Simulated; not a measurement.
MnI2:

```xyz
3
Lattice="4.1600 0.0000 0.0000 -2.0800 3.6027 0.0000 0.0000 0.0000 6.8200" Properties=species:S:1:pos:R:3 pbc="T T T"
I     2.0800    1.2009    5.1150
I     0.0000    2.4018    1.7050
Mn    0.0000    0.0000    0.0000
```

Alike in all runs: program unnamed; functional PBEsol; potentials or basis built-in PAW; cutoff 420 eV (not typed: the program's choice for these potentials); k mesh 7 × 7 × 4; occupations fermi-dirac, width 0.05 eV.

The same cell was started in several ways:

```csv
start,free energy over the lowest (meV/atom),net moment (μB),site or absolute moments (μB),gap
no spin polarisation,899.1,-,-,none (metal or under the smearing width)
"collinear spin, ferromagnetic start of up to 5.5 μB",0.0,5.00,I +0.10; Mn +4.49,1.12 eV
"collinear spin, ferromagnetic start of up to 4 μB",0.0,5.00,I +0.10; Mn +4.49,1.12 eV
"collinear spin, random start of up to 2.46 μB",0.0,-5.00,I -0.10; Mn -4.49,1.12 eV
```

Allowing spin polarisation gains 899 meV/atom. A still lower state may exist.

Caveats: odd divisions of the mesh miss points on the zone boundary, where band edges often lie, so the gap on the mesh can be too wide (some runs); spin-orbit coupling is left out, which moves the levels of the heavy elements (some runs); an odd number of electrons without spin polarisation forces a metal (some runs); a magnetic or distorted state may lie lower (some runs).

Time and hardware: 4 timed runs behind this (PBEsol single point; inputs of 3 atoms) took 3.1 to 8.1 s of wall time each, on 2 threads of Arm Neoverse V2. Launch command: `dft run input.yaml --threads 2 --pin off --max-ram 5632MiB --backend cpu --events-out ev --progress --plain --runs-dir out`. The hosts were shared with other jobs. The program was a development build.
